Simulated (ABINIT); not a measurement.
Runs of ABINIT 10.8.3 (patched build) on SmBi. The structure is cubic, space group Fm-3m (No. 225). The conventional cell has a = 6.362 Å, b = 6.362 Å, c = 6.362 Å, α = 90.00°, β = 90.00°, γ = 90.00°. Bi (site symmetry m-3m) is surrounded by 6 Sm at 3.18 Å. Sm (site symmetry m-3m) has 6 Bi at 3.18 Å as nearest neighbours. 

```csv
level,potentials or basis,k mesh,mesh quality,gap on the mesh (eV),pressure (GPa),moment (μB)
LDA,JTH PAW LDA v2.0,6 × 6 × 6,not flagged,none,-,5.44
LDA,JTH PAW LDA v2.0,4 × 4 × 4,coarse,none,-,0.07
LDA,JTH PAW LDA v2.0,3 × 3 × 3,coarse,none,-,5.48
PBE,JTH PAW PBE v2.0,6 × 6 × 6,not flagged,none,(b),(a)
PBEsol,JTH PAW PBE v2.0,3 × 3 × 3,coarse,none,0.4,0.01
```

Alike in all rows: task single point; spin collinear, ferromagnetic start; cell as given; cutoff (eV) 680; smearing fermi-dirac 0.05 eV.

Q: Fill in the values left out.

A: (a) 5.42; (b) 4.0.

Caveats: some runs use coarse meshes; the magnetic or orbital state may not be the lowest; spin-orbit coupling is left out, which moves the levels of the heavy elements; without U or exact exchange the f levels are misplaced, which can close gaps and shift moments and volumes; the PAW data sets were made with another functional, which shifts forces and pressure a little (some runs).

A k mesh can miss the band edges, and the runs leave out spin-orbit coupling on Bi, Sm.

A gap of «none» marks a metal or a gap under the smearing width.

Wall time of the runs with 2 atoms in the input: LDA single point (3 runs), 73 s to 3 min each; PBEsol single point, 2.8 min; PBE single point, 3.4 min. They ran on one thread of Arm Neoverse V1. Launch command: `abinit run.abi > log 2>&1`. The times give a sense of scale, and aren't a controlled comparison. The hosts were shared with other jobs, which can slow a run.
